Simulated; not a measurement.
## Sensitivity of the gradients in Bi2O3 with indium replacing Bi to the input

This input was run with an electronic-structure code:

```yaml
crystal:
  lattice:
    - [-5.04, 5.04, 5.04]
    - [5.04, -5.04, 5.04]
    - [5.04, 5.04, -5.04]
  atoms:
    - { symbol: In, position: [0.2, 0.34, 0.5] }
    - { symbol: Bi, position: [0.84, 0.7, 0.5] }
    - { symbol: Bi, position: [0.8, 0.3, 0.14] }
    - { symbol: Bi, position: [0.16, 0.66, 0.86] }
    - { symbol: Bi, position: [0.5, 0.2, 0.34] }
    - { symbol: Bi, position: [0.5, 0.84, 0.7] }
    - { symbol: Bi, position: [0.14, 0.8, 0.3] }
    - { symbol: Bi, position: [0.86, 0.16, 0.66] }
    - { symbol: Bi, position: [0.34, 0.5, 0.2] }
    - { symbol: Bi, position: [0.7, 0.5, 0.84] }
    - { symbol: Bi, position: [0.3, 0.14, 0.8] }
    - { symbol: Bi, position: [0.66, 0.86, 0.16] }
    - { symbol: O, position: [0.29, 0.57, 0.44] }
    - { symbol: O, position: [0.13, 0.85, 0.56] }
    - { symbol: O, position: [0.71, 0.15, 0.28] }
    - { symbol: O, position: [0.87, 0.43, 0.72] }
    - { symbol: O, position: [0.44, 0.29, 0.57] }
    - { symbol: O, position: [0.56, 0.13, 0.85] }
    - { symbol: O, position: [0.28, 0.71, 0.15] }
    - { symbol: O, position: [0.72, 0.87, 0.43] }
    - { symbol: O, position: [0.57, 0.44, 0.29] }
    - { symbol: O, position: [0.85, 0.56, 0.13] }
    - { symbol: O, position: [0.15, 0.28, 0.71] }
    - { symbol: O, position: [0.43, 0.72, 0.87] }
    - { symbol: O, position: [0.0, 0.19, 0.19] }
    - { symbol: O, position: [0.0, 0.81, 0.81] }
    - { symbol: O, position: [0.19, 0.0, 0.19] }
    - { symbol: O, position: [0.81, 0.0, 0.81] }
    - { symbol: O, position: [0.19, 0.19, 0.0] }
    - { symbol: O, position: [0.81, 0.81, 0.0] }
kpoints:
  mp_grid: { grid: [3, 3, 3], shift: [0.5, 0.5, 0.5] }
scf:
  occupations: { method: fermi_dirac, width: 0.01 }
hamiltonian:
  xc: pbe
  pseudopotentials: { kind: paw }
output:
  forces: true
  stress: true
  populations: true
  efg:
    quadrupole_moments_barn: { In: 0.772, Bi: -0.516, O: -0.02558 }
    contact_densities: true
  write_density: true
  write_potential: true
  elf: true
  volumetric_format: npy
```

```sh
dft run input.yaml --threads 4 --pin off --max-ram 8192MiB --backend cpu --events-out ev --progress --plain --runs-dir out
```

It converged. Of its output the block on the nuclei alone is shown, without the SCF iterations, energies, forces and stress (one atom of each set, the first 14 sets):

```
--- PAW observables at the nuclei: V_zz in 10²¹ V/m², potentials from the cell's mean, atoms counted from 1 ---
  atom   1  In V_zz =   -12.711345   η = 0.9521   by run symmetry: allowed   C_q = -237.2811 MHz
            electrostatic potential = -7939.735852 V   contact ρ = 1132972.470919 e/Å³
  atom   2  Bi V_zz =   -32.578832   η = 0.4016   by run symmetry: allowed   C_q = +406.4804 MHz
            electrostatic potential = -17830.124444 V   contact ρ = 17906728.230712 e/Å³
  atom   3  Bi V_zz =   -34.952844   η = 0.4710   by run symmetry: allowed   C_q = +436.1005 MHz
            electrostatic potential = -17830.171672 V   contact ρ = 17906725.081565 e/Å³
  atom   4  Bi V_zz =   -32.024271   η = 0.3753   by run symmetry: allowed   C_q = +399.5612 MHz
            electrostatic potential = -17830.121345 V   contact ρ = 17906727.532024 e/Å³
  atom   5  Bi V_zz =   -32.585032   η = 0.5988   by run symmetry: allowed   C_q = +406.5577 MHz
            electrostatic potential = -17830.170024 V   contact ρ = 17906711.593579 e/Å³
  atom   6  Bi V_zz =   -32.345471   η = 0.4033   by run symmetry: allowed   C_q = +403.5688 MHz
            electrostatic potential = -17830.104474 V   contact ρ = 17906713.762484 e/Å³
  atom   7  Bi V_zz =   -32.509499   η = 0.3856   by run symmetry: allowed   C_q = +405.6153 MHz
            electrostatic potential = -17830.154786 V   contact ρ = 17906726.717139 e/Å³
  atom   8  Bi V_zz =   -34.282959   η = 0.5606   by run symmetry: allowed   C_q = +427.7425 MHz
            electrostatic potential = -17830.061288 V   contact ρ = 17906735.371416 e/Å³
  atom   9  Bi V_zz =   -30.747095   η = 0.4742   by run symmetry: allowed   C_q = +383.6261 MHz
            electrostatic potential = -17830.107407 V   contact ρ = 17906724.053568 e/Å³
  atom  10  Bi V_zz =   -32.112946   η = 0.4675   by run symmetry: allowed   C_q = +400.6676 MHz
            electrostatic potential = -17830.210724 V   contact ρ = 17906730.681812 e/Å³
  atom  11  Bi V_zz =   -30.422449   η = 0.3299   by run symmetry: allowed   C_q = +379.5756 MHz
            electrostatic potential = -17830.071114 V   contact ρ = 17906729.491161 e/Å³
  atom  12  Bi V_zz =   -32.248088   η = 0.3502   by run symmetry: allowed   C_q = +402.3537 MHz
            electrostatic potential = -17830.143888 V   contact ρ = 17906725.930578 e/Å³
  atom  13  O  V_zz =    +5.558677   η = 0.6754   by run symmetry: allowed   C_q = -3.4382 MHz
            electrostatic potential = -626.664507 V   contact ρ = 2161.016856 e/Å³
  atom  14  O  V_zz =    +4.963659   η = 0.6324   by run symmetry: allowed   C_q = -3.0701 MHz
            electrostatic potential = -626.794276 V   contact ρ = 2161.128329 e/Å³
```

Task: Can these gradients be trusted, and how do they compare with a run on standard settings?

Result: They agree with the standard run. Against the standard input the change is `kpoints.mp_grid.shift`: not typed → [0.5, 0.5, 0.5]. A site carries the number of its first atom; V_zz in 10²¹ V/m².

```tsv
site	atom	V_zz standard	η standard	V_zz here	η here
In	1	-12.72	0.95	-12.71	0.95
Bi2	2	-32.7	0.40	-32.6	0.40
Bi3	3	-35.0	0.47	-35.0	0.47
Bi4	4	-32.1	0.37	-32.0	0.38
Bi6	6	-32.4	0.40	-32.3	0.40
Bi9	9	-30.8	0.47	-30.7	0.47
O13	13	5.57	0.67	5.56	0.68
O23	23	-5.10	0.74	-5.10	0.74
O24	24	4.43	0.92	4.44	0.93
O26	26	8.53	0.42	8.52	0.43
O27	27	8.91	0.46	8.90	0.46
O28	28	8.60	0.34	8.60	0.34
```

The largest change of V_zz is on Bi2, from -32.7 to -32.6. The table leaves out 18 of the 30 sites, with |V_zz| up to 34.34; their tensors move by 0.10 at most along any direction. The statements above cover all sites. SCF iterations: 13 and 13.

On the reference run: The defect repeats with the cell of 30 atoms, so it feels its images: sites between two images don't show the values beside a lone defect, and zeros or small values of η there can come from the images' arrangement. Bi and O carry a gradient in the pure host already, so the values there aren't the defect's effect alone. Spin–orbit coupling is left out, which by the program's warning shifts gradients at and beside heavy atoms such as Bi by some per cent, and by up to a factor of two. The cell keeps the host's lattice, where the PBE pressure is 11 GPa. The neighbours have not yet relaxed around the defect (largest force 2.8 eV/Å), so a real crystal will differ.

Run times: of two timed runs behind this (inputs of 30 atoms), the shorter took 66 s of wall time and the longer 75 s, on 4 threads of Arm Neoverse V2. The machines were shared, and the program was a development build.
